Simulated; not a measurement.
Geometry optimisation: input, command and trajectory.

```yaml
crystal:
  lattice:
    - [-1.7345839995, 1.7345839995, 6.7181385615]
    - [1.7345839995, -1.7345839995, 6.7181385615]
    - [1.7345839995, 1.7345839995, -6.7181385615]
  atoms:
    - { symbol: Na, position: [0.3237169457, 0.3237169457, 0.0] }
    - { symbol: Na, position: [0.6762830543, 0.6762830543, 0.0] }
    - { symbol: Hg, position: [0.0, 0.0, 0.0] }
    - { symbol: O, position: [0.1483110646, 0.1483110646, 0.0] }
    - { symbol: O, position: [0.8516889354, 0.8516889354, 0.0] }
basis:
  ecutwfc: 420
kpoints:
  mp_grid: { grid: [12, 12, 12] }
hamiltonian:
  xc: pbe
  dispersion: d3bj
scf:
  occupations: { method: gaussian, width: 0.02 }
output:
  forces: true
  stress: true
  eigenvalues: true
relax:
  adjacent_minimum: "off"
  f_tol: 0.005
  max_steps: 50
  cell: { stress_tol: 0.05 }
```

```bash
dft run input.yaml --threads 1 --pin off --max-ram 2560MiB --backend cpu --events-out ev --progress --plain --runs-dir out
```

Theory: DFT PBE+D3(BJ), scalar-relativistic, plane waves, PAW.

Of 7 frames 7 are shown, positions in Å and forces in eV/Å; the SCF threshold varies from step to step. Steps run on the plane waves of an earlier cell, with a Pulay correction in the pressure. The basis is chosen afresh for the last frame, the zero of the energies, and at times for earlier ones too; energy and pressure step there, also at an unchanged geometry.

```xyz
5
Lattice="-1.7346 1.7346 6.7181 1.7346 -1.7346 6.7181 1.7346 1.7346 -6.7181" Properties=species:S:1:pos:R:3:forces:R:3 pbc="T T T" step=1 free_energy_over_end_meV_per_atom=6.07 pressure_GPa=-2.15
Na    0.0000    0.0000    4.3496    0.0000    0.0000   -0.0044
Na    0.0000    0.0000    9.0867    0.0000    0.0000    0.0044
Hg    0.0000    0.0000    0.0000    0.0000    0.0000    0.0000
O     0.0000    0.0000    1.9927    0.0000    0.0000    0.0007
O     0.0000    0.0000   11.4435    0.0000    0.0000   -0.0007
5
Lattice="-1.7110 1.7110 6.6667 1.7110 -1.7110 6.6667 1.7110 1.7110 -6.6667" Properties=species:S:1:pos:R:3:forces:R:3 pbc="T T T" step=2 free_energy_over_end_meV_per_atom=0.06 pressure_GPa=-0.58
Na    0.0000    0.0000    4.3270    0.0000    0.0000   -0.0550
Na    0.0000    0.0000    9.0064    0.0000    0.0000    0.0550
Hg    0.0000    0.0000    0.0000    0.0000    0.0000    0.0000
O     0.0000    0.0000    1.9861    0.0000    0.0000    0.0241
O     0.0000    0.0000   11.3473    0.0000    0.0000   -0.0241
5
Lattice="-1.6951 1.6951 6.6721 1.6951 -1.6951 6.6721 1.6951 1.6951 -6.6721" Properties=species:S:1:pos:R:3:forces:R:3 pbc="T T T" step=3 free_energy_over_end_meV_per_atom=-1.29 pressure_GPa=0.12
Na    0.0000    0.0000    4.3136    0.0000    0.0000    0.0147
Na    0.0000    0.0000    9.0306    0.0000    0.0000   -0.0147
Hg    0.0000    0.0000    0.0000    0.0000    0.0000    0.0000
O     0.0000    0.0000    1.9860    0.0000    0.0000    0.0290
O     0.0000    0.0000   11.3582    0.0000    0.0000   -0.0290
5
Lattice="-1.6972 1.6972 6.6686 1.6972 -1.6972 6.6686 1.6972 1.6972 -6.6686" Properties=species:S:1:pos:R:3:forces:R:3 pbc="T T T" step=4 free_energy_over_end_meV_per_atom=-1.25 pressure_GPa=0.01
Na    0.0000    0.0000    4.3151    0.0000    0.0000   -0.0013
Na    0.0000    0.0000    9.0222    0.0000    0.0000    0.0013
Hg    0.0000    0.0000    0.0000    0.0000    0.0000    0.0000
O     0.0000    0.0000    1.9869    0.0000    0.0000    0.0028
O     0.0000    0.0000   11.3504    0.0000    0.0000   -0.0028
5
Lattice="-1.6972 1.6972 6.6686 1.6972 -1.6972 6.6686 1.6972 1.6972 -6.6686" Properties=species:S:1:pos:R:3:forces:R:3 pbc="T T T" step=5 free_energy_over_end_meV_per_atom=0.02 pressure_GPa=-0.14
Na    0.0000    0.0000    4.3151    0.0000    0.0000   -0.0014
Na    0.0000    0.0000    9.0222    0.0000    0.0000    0.0014
Hg    0.0000    0.0000    0.0000    0.0000    0.0000    0.0000
O     0.0000    0.0000    1.9869    0.0000    0.0000    0.0027
O     0.0000    0.0000   11.3504    0.0000    0.0000   -0.0027
5
Lattice="-1.6946 1.6946 6.6671 1.6946 -1.6946 6.6671 1.6946 1.6946 -6.6671" Properties=species:S:1:pos:R:3:forces:R:3 pbc="T T T" step=6 free_energy_over_end_meV_per_atom=-0.11 pressure_GPa=0.01
Na    0.0000    0.0000    4.3136    0.0000    0.0000   -0.0002
Na    0.0000    0.0000    9.0206    0.0000    0.0000    0.0002
Hg    0.0000    0.0000    0.0000    0.0000    0.0000    0.0000
O     0.0000    0.0000    1.9868    0.0000    0.0000    0.0003
O     0.0000    0.0000   11.3474    0.0000    0.0000   -0.0003
5
Lattice="-1.6946 1.6946 6.6671 1.6946 -1.6946 6.6671 1.6946 1.6946 -6.6671" Properties=species:S:1:pos:R:3:forces:R:3 pbc="T T T" step=7 free_energy_over_end_meV_per_atom=0.00 pressure_GPa=0.00
Na    0.0000    0.0000    4.3136    0.0000    0.0000   -0.0003
Na    0.0000    0.0000    9.0206    0.0000    0.0000    0.0003
Hg    0.0000    0.0000    0.0000    0.0000    0.0000    0.0000
O     0.0000    0.0000    1.9868    0.0000    0.0000    0.0002
O     0.0000    0.0000   11.3474    0.0000    0.0000   -0.0002
```

Time: 47 s on 1 thread of AMD EPYC 9R45 96-Core Processor (Zen 5), on a shared host, peak memory 0.62 GiB.

Spin–orbit coupling is left out, which can shift energies with elements as heavy as these.